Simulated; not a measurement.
Runs of the program on TaSe2. Symmetry: P-3m1, No. 164, trigonal system. Conventional cell: a = 3.510 Å, b = 3.510 Å, c = 6.600 Å, α = 90.00°, β = 90.00°, γ = 120.00°. Ta (site symmetry -3m) is surrounded by 6 Se at 2.60 Å. Around Se (site symmetry 3m) lie 3 Ta at 2.60 Å. The cell is a database's computed one.

```tsv
task	level	potentials or basis	spin	U	cell	k mesh	cutoff (eV)	smearing	hubbard projectors	double counting	other keys	mesh quality	gap on the mesh (eV)	pressure (GPa)	largest force (eV/Å)
single point	RPBE+U	PseudoDojo standard (PBE files)	off	Ta d U = 1.0 eV	as given	9 × 9 × 4	1170	methfessel-paxton 0.05 eV	atomic	amf	basis.xc_grid = 4	not flagged	none	3.9	0.44
single point	PBE	built-in PAW	off	-	as given	3 × 3 × 2	420	fermi-dirac 0.05 eV	-	-	-	coarse	none	0.8	(a)
electron localisation function	PBE+D3(BJ)	PseudoDojo standard (LDA files)	off	-	volume scaled by 0.96	9 × 9 × 4	1170	tetrahedron	-	-	scf.mixing.algorithm = broyden; scf.mixing.beta = 0.1; …	not flagged	none	2.6	(b)
phonons	PBE+D3(BJ)-ATM	PseudoDojo standard (PBE files)	SOC, no magnetisation	-	volume scaled by 0.88	6 × 6 × 3	1170	cold 0.15 eV	-	-	-	not flagged	none	-	-
electron localisation function	PBEsol	built-in PAW	SOC, no magnetisation	-	as given	9 × 9 × 4	420	methfessel-paxton 0.05 eV	-	-	-	not flagged	none	-2.7	0.04
```

Problem. Fill in the values left out.

Solution. (a) 0.40; (b) 0.94.

Caveats: some runs use coarse meshes; this functional lacks dispersion, which binds the layers, so the pressure and a relaxed spacing across them are unreliable (some runs); the potentials were made for another functional, which shifts forces and pressure (some runs); U without spin polarisation on a metal has little footing (some runs); with tetrahedron occupations forces and stress needn't match the slope of the energy (some runs); the PAW data sets come from PBE, with cores solved anew for the run's functional, which leaves a small shift of forces and pressure (some runs).

A k mesh can miss the band edges, and rows without SOC leave out spin-orbit coupling on Se, Ta.

A gap of «none» marks a metal or a gap under the smearing width.

Run times: 5 timed runs behind this needed 0.65 s to 4.1 min of wall time each (median 12 s), on 2 threads of Arm Neoverse V1 or Arm Neoverse V2. For example: PBE single point, 0.65 s; RPBE+U single point, 8.4 s. Launch command: `dft run input.yaml --threads 2 --pin off --max-ram 5120MiB --backend cpu --events-out ev --progress --plain --runs-dir out`. The times give a sense of scale, and aren't a controlled comparison. The hosts were shared, and the program was a development build.
